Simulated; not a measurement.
**CaCl2 (Hydrophilite) under changes of volume**

One of the cells (28.086 Å³/atom); the others are scaled copies at fixed shape and fractional positions:

```xyz
6
Lattice="6.2400 0.0000 0.0000 0.0000 6.4300 0.0000 0.0000 0.0000 4.2000" Properties=species:S:1:pos:R:3 pbc="T T T"
Ca    3.1200    3.2150    2.1000
Ca    0.0000    0.0000    0.0000
Cl    1.4040    5.3047    2.1000
Cl    4.8360    1.1252    2.1000
Cl    4.5240    4.3403    0.0000
Cl    1.7160    2.0897    0.0000
```

- Program: an electronic-structure code
- Functional: PBE
- Potentials or basis: built-in PAW
- Cutoff: 420 eV (not typed: the program's choice for these potentials)
- k mesh: 5 × 4 × 6
- Occupations: fermi-dirac, width 0.05 eV
- Spin: no spin polarisation

```tsv
volume (Å³/atom)	energy over the lowest point (meV/atom)	pressure (GPa)	gap on the mesh (eV)	largest force (eV/Å)
26.401	23.44	3.5	5.43	0.153
26.963	13.05	2.5	5.42	0.156
27.525	5.90	1.6	5.41	0.162
28.086	1.64	0.8	5.40	0.168
28.648	0.00	0.1	5.38	0.176
29.210	0.71	-0.5	5.37	0.183
29.771	?	?	?	?
```

Q: What does the run at 29.771 Å³/atom give?

A: Energy over the lowest point 3.53 meV/atom; pressure -1.1 GPa; gap on the mesh 5.35 eV; largest force 0.191 eV/Å.

Worked out: A Birch-Murnaghan fit of order 3 (a polynomial in V^(-2/3)) to the other rows has its minimum at 28.75 Å³/atom with B0 = V·E''(V) = 34 GPa and B' = 4.3 at fixed shape and positions, which overstates the stiffness. It gives 3.54 meV/atom at 29.771 Å³/atom, against the run's 3.53, and -dE/dV = -1.1 GPa, against -1.1. A straight line through the other rows of the gap, of slope -0.607 eV per unit of ln V (its deformation potential), extrapolates to 5.36 eV, against the run's 5.35.

Energies are extrapolated to zero smearing.

Caveats: odd divisions of the mesh miss points on the zone boundary, where band edges often lie, so the gap on the mesh can be too wide.

A mesh can miss the band edges.

Run times: 7 timed runs behind this (PBE single point; inputs of 6 atoms) needed 9.4 to 14 s of wall time each (median 10 s), on 2 threads of Arm Neoverse N1. Launch command: `dft run input.yaml --threads 2 --pin off --max-ram 5120MiB --backend cpu --events-out ev --progress --plain --runs-dir out`. The hosts were shared with other jobs. The program was a development build.
